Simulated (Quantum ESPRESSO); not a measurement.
## AlAs in Quantum ESPRESSO: the effect of strain

Crystal: AlAs.

```
As Al
1.0
     0.00000    2.83040    2.83040
     2.71718    0.00000    2.83040
     2.71718    2.83040    0.00000
As Al
1 1
Direct
  0.75000 0.75000 0.75000
  0.00000 0.00000 0.00000
```

Alike in all runs:

* Program: Quantum ESPRESSO 7.5
* Task: relaxation of the atoms
* Functional: PBE
* Potentials or basis: SSSP 1.3 efficiency PBE
* Cutoff: 748 eV
* Density cutoff: 5987 eV
* k mesh: 8 × 8 × 8
* Occupations: fermi-dirac, width 0.05 eV
* Spin: no spin polarisation
* Kind of strain: uniaxial_x
* Mixing beta: 0.5
* Most SCF iterations: 120
* SCF threshold: 4e-10 Ry
* Most ionic steps: 40
* Forc conv thr: 0.0004 Ry/bohr
* Etot conv thr: 1e-05 Ry

Each run relaxes the cell or the atoms first.

```tsv
strain	gap on the mesh (eV)	pressure (GPa)
-0.04	1.09	6.2
-0.02	1.26	4.4
-0.01	?	?
0	1.43	2.7
0.01	1.41	2.0
0.02	1.40	1.2
0.04	1.36	-0.1
```

Q: What does the run with strain -0.01 give?

A: gap on the mesh 1.34 eV; pressure 3.6 GPa.

Worked out: A parabola through the other rows of the gap on the mesh, of slope 5.56 eV per unit of strain there, gives 1.35 eV, against the run's 1.34. A parabola through the other rows of the pressure, of slope -82.9 GPa per unit of strain there, gives 3.5 GPa, against the run's 3.6.

Caveats: the relaxation stopped at its first step, so nothing moved.

A k mesh can miss the band edges.

Run times: 7 timed runs behind this (PBE relaxation; inputs of 2 atoms) took 12 to 22 s of wall time each (median 18 s), on one thread of Arm Neoverse V2. Launch command: `OMP_NUM_THREADS=1 pw.x -in pw.in > pw.out`. The hosts were shared with other jobs, which can slow a run.
